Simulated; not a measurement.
The cell is an 8-atom cell of CaZrF₆ (Fm-3m) from a materials database; cell and atoms were relaxed with r2SCAN. The symmetry is Fm-3m (No. 225, cubic); a = 8.532 Å in the conventional setting, 19.41 Å³ an atom. Around Ca lie 6 F at 2.25 Å; around Zr lie 6 F at 2.01 Å; around F lie 1 Zr at 2.01 Å and 1 Ca at 2.25 Å.

```yaml
crystal:
  lattice:
    - [0.00000, 4.26620, 4.26620]
    - [4.26620, 0.00000, 4.26620]
    - [4.26620, 4.26620, 0.00000]
  atoms:
    - { symbol: Ca, position: [0.50000, 0.50000, 0.50000] }
    - { symbol: Zr, position: [0.00000, 0.00000, 0.00000] }
    - { symbol: F, position: [0.76389, 0.23611, 0.23611] }
    - { symbol: F, position: [0.23611, 0.76389, 0.76389] }
    - { symbol: F, position: [0.23611, 0.76389, 0.23611] }
    - { symbol: F, position: [0.76389, 0.23611, 0.76389] }
    - { symbol: F, position: [0.23611, 0.23611, 0.76389] }
    - { symbol: F, position: [0.76389, 0.76389, 0.23611] }
```

3 runs of the program on this cell differ in the functional (and in the settings that go with it). Levels are in eV from each run's valence top; v1 is the last filled band, c1 the first empty one.

Run A, mean stress -0.1 GPa (compression positive):
```tsv
point	v2	v1	c1	c2
X	-0.48	0.00	9.29	9.54
U	-0.32	-0.08	9.38	9.51
L	-0.21	-0.15	9.44	9.49
W	-0.17	-0.17	9.45	9.45
Γ	0.00	0.00	9.26	9.26
```

Run B, mean stress 0.0 GPa (compression positive):
```tsv
point	v2	v1	c1	c2
X	-0.47	0.00	7.73	7.97
U	-0.30	-0.08	7.82	7.95
L	-0.21	-0.14	7.88	7.92
W	-0.16	-0.16	7.88	7.88
Γ	0.00	0.00	7.70	7.70
```

Run C, mean stress -0.1 GPa (compression positive):
```tsv
point	v2	v1	c1	c2
X	-0.48	0.00	10.09	10.34
U	-0.32	-0.08	10.18	10.31
L	-0.21	-0.15	10.24	10.29
W	-0.17	-0.17	10.25	10.25
Γ	0.00	0.00	10.06	10.06
```

Q: Match the runs to r2SCAN, HSE06, PBE0.

A: A is HSE06, B is r2SCAN, C is PBE0. In order of the gap: r2SCAN 7.70, HSE06 9.26, PBE0 10.06 eV.

No spin polarisation and no zero-point or thermal motion.

The stress of a hybrid is loosely converged in these runs.

The meshes of the hybrids are coarse, so their gaps aren't converged to the digits shown.

Wall times with 8 atoms in the input: PBE band structure, 6.2 s; r2SCAN single point, 7.8 s; PBE relaxation, 15 s; r2SCAN relaxation, 30 s; PBE0 single point, 2.2 min; HSE06 single point, 2.3 min. They ran on 4 threads of Arm Neoverse N1. Launch command: `dft run input.yaml --threads 4 --pin off --max-ram 5529MiB --backend cpu --events-out ev --progress --plain --runs-dir out`. The times give a sense of scale, and aren't a controlled comparison. The hosts were shared with other jobs. The program was a development build.
